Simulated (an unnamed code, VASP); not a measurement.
**Al2O3: VASP beside the unnamed code**

The input POSCAR:

```
Al2O3
1.0
    7.1144380000      0.0000000000      0.0000000000
    0.0000000000      2.9137090000      0.0000000000
   -3.0850460000      0.0000000000     13.4941800000
Al O
12 18
Direct
    0.1739020000      0.7500000000      0.0278440000
    0.5617300000      0.7500000000      0.1127430000
    0.1976210000      0.2500000000      0.2127330000
    0.8131700000      0.2500000000      0.2976120000
    0.5333400000      0.7500000000      0.4122660000
    0.1513360000      0.7500000000      0.3975700000
    0.8486640000      0.2500000000      0.6024300000
    0.4666600000      0.2500000000      0.5877340000
    0.1868300000      0.7500000000      0.7023880000
    0.8023790000      0.7500000000      0.7872670000
    0.4382700000      0.2500000000      0.8872570000
    0.8260980000      0.2500000000      0.9721560000
    0.3421000000      0.2500000000      0.0020840000
    0.6853030000      0.2500000000      0.1677770000
    0.0410290000      0.2500000000      0.0776500000
    0.3329540000      0.7500000000      0.1603020000
    0.6948710000      0.7500000000      0.3298450000
    0.0545820000      0.7500000000      0.2567980000
    0.3577630000      0.2500000000      0.3450080000
    0.0132620000      0.2500000000      0.4067730000
    0.6460960000      0.2500000000      0.4956160000
    0.3539040000      0.7500000000      0.5043840000
    0.9867380000      0.7500000000      0.5932270000
    0.6422370000      0.7500000000      0.6549920000
    0.9454180000      0.2500000000      0.7432020000
    0.3051290000      0.2500000000      0.6701550000
    0.6670460000      0.2500000000      0.8396980000
    0.9589710000      0.7500000000      0.9223500000
    0.3146970000      0.7500000000      0.8322230000
    0.6579000000      0.7500000000      0.9979160000
```

The input INCAR.step1:

```
SYSTEM = Al2O3
  PREC = Accurate
  ENCUT = 520
  ISMEAR = -1
  SIGMA = 0.02
  LREAL = Auto
  LASPH = .True.
  NELM = 100
  NBANDS = 93
  GGA = PE
  ALGO = Normal
  EDIFF = 1E-4
  LWAVE = .True.
  LCHARG = .False.
```

INCAR.step2

```
SYSTEM = Al2O3
  PREC = Accurate
  ENCUT = 520
  EDIFF = 1E-8
  ISMEAR = -1
  SIGMA = 0.02
  LREAL = Auto
  LASPH = .True.
  NELM = 100
  ALGO = Normal
  ISIF = 2
  LWAVE = .False.
  LCHARG = .False.
  METAGGA = R2SCAN
  LMIXTAU = .True.
  LEFG = .True.
  NBANDS = 93
  ISTART = 1
```

The input KPOINTS:

```
Automatic mesh
0
Gamma
  4 8 2
  0 0 0
```

Input for the unnamed code:

```yaml
crystal:
  lattice:
    - [7.114438, 0.0, 0.0]
    - [0.0, 2.913709, 0.0]
    - [-3.085046, 0.0, 13.49418]
  atoms:
    - { symbol: Al, position: [0.173902, 0.75, 0.027844] }
    - { symbol: Al, position: [0.56173, 0.75, 0.112743] }
    - { symbol: Al, position: [0.197621, 0.25, 0.212733] }
    - { symbol: Al, position: [0.81317, 0.25, 0.297612] }
    - { symbol: Al, position: [0.53334, 0.75, 0.412266] }
    - { symbol: Al, position: [0.151336, 0.75, 0.39757] }
    - { symbol: Al, position: [0.848664, 0.25, 0.60243] }
    - { symbol: Al, position: [0.46666, 0.25, 0.587734] }
    - { symbol: Al, position: [0.18683, 0.75, 0.702388] }
    - { symbol: Al, position: [0.802379, 0.75, 0.787267] }
    - { symbol: Al, position: [0.43827, 0.25, 0.887257] }
    - { symbol: Al, position: [0.826098, 0.25, 0.972156] }
    - { symbol: O, position: [0.3421, 0.25, 0.002084] }
    - { symbol: O, position: [0.685303, 0.25, 0.167777] }
    - { symbol: O, position: [0.041029, 0.25, 0.07765] }
    - { symbol: O, position: [0.332954, 0.75, 0.160302] }
    - { symbol: O, position: [0.694871, 0.75, 0.329845] }
    - { symbol: O, position: [0.054582, 0.75, 0.256798] }
    - { symbol: O, position: [0.357763, 0.25, 0.345008] }
    - { symbol: O, position: [0.013262, 0.25, 0.406773] }
    - { symbol: O, position: [0.646096, 0.25, 0.495616] }
    - { symbol: O, position: [0.353904, 0.75, 0.504384] }
    - { symbol: O, position: [0.986738, 0.75, 0.593227] }
    - { symbol: O, position: [0.642237, 0.75, 0.654992] }
    - { symbol: O, position: [0.945418, 0.25, 0.743202] }
    - { symbol: O, position: [0.305129, 0.25, 0.670155] }
    - { symbol: O, position: [0.667046, 0.25, 0.839698] }
    - { symbol: O, position: [0.958971, 0.75, 0.92235] }
    - { symbol: O, position: [0.314697, 0.75, 0.832223] }
    - { symbol: O, position: [0.6579, 0.75, 0.997916] }
kpoints:
  mp_grid: { grid: [4, 8, 2] }
scf:
  occupations: { method: fermi_dirac, width: 0.02 }
hamiltonian:
  xc: r2scan
  pseudopotentials: { kind: paw }
output:
  forces: true
  stress: true
  populations: true
  efg:
    quadrupole_moments_barn: { Al: 0.1466, O: -0.02558 }
    contact_densities: true
  write_density: true
  write_potential: true
  elf: true
  volumetric_format: npy
```

Alike in both runs: task electric field gradients; functional r2SCAN; k mesh 4 × 8 × 2; occupations fermi-dirac, width 0.02 eV; no spin polarisation.

|  | VASP | unnamed code |
| --- | --- | --- |
| version | VASP 6.6.1 | unnamed code |
| potentials or method | VASP PAW PBE potentials, release 64 (Al, O) | plane-wave PAW, scalar-relativistic |
| plane-wave cutoff (eV) | 520 | 500 |
| valence electrons in the cell | 144 | 144 |

|  | VASP | unnamed code | unnamed code less VASP |
| --- | --- | --- | --- |
| gap on the k mesh at the Fermi level (eV) | 5.52 | 5.53 | +0.010 |
| pressure (GPa) | -7.2 | -6.8 | +0.38 |
| largest component of the traceless stress (GPa) | 0.39 | 0.46 | +0.076 |
| rms of the force components (eV/Å) | 0.097 | 0.093 | -0.0044 |
| Vzz of the field gradient on the site that differs most (V/Å²) | -14.3 | 12.5 | +26.77 |

Atom by atom the forces differ by 0.010 eV/Å (rms over components).

Caveats: the PAW data sets were made with another functional, which shifts forces and pressure a little (VASP). r2SCAN opens gaps a little over a GGA but as a rule still falls short of measured ones. A k mesh can miss the band edges.

Cost of the runs:

- unnamed code: 74 s of wall time on 1 thread of an AMD EPYC 9R45 (Zen 5), started by `dft run input.yaml --threads 1 --pin off --max-ram 2560MiB --backend cpu --events-out ev --progress --plain --runs-dir out`.

Each run was timed once on a host shared with other jobs, which can slow it. A time includes anything else that the run computed. The unnamed code was a development build.
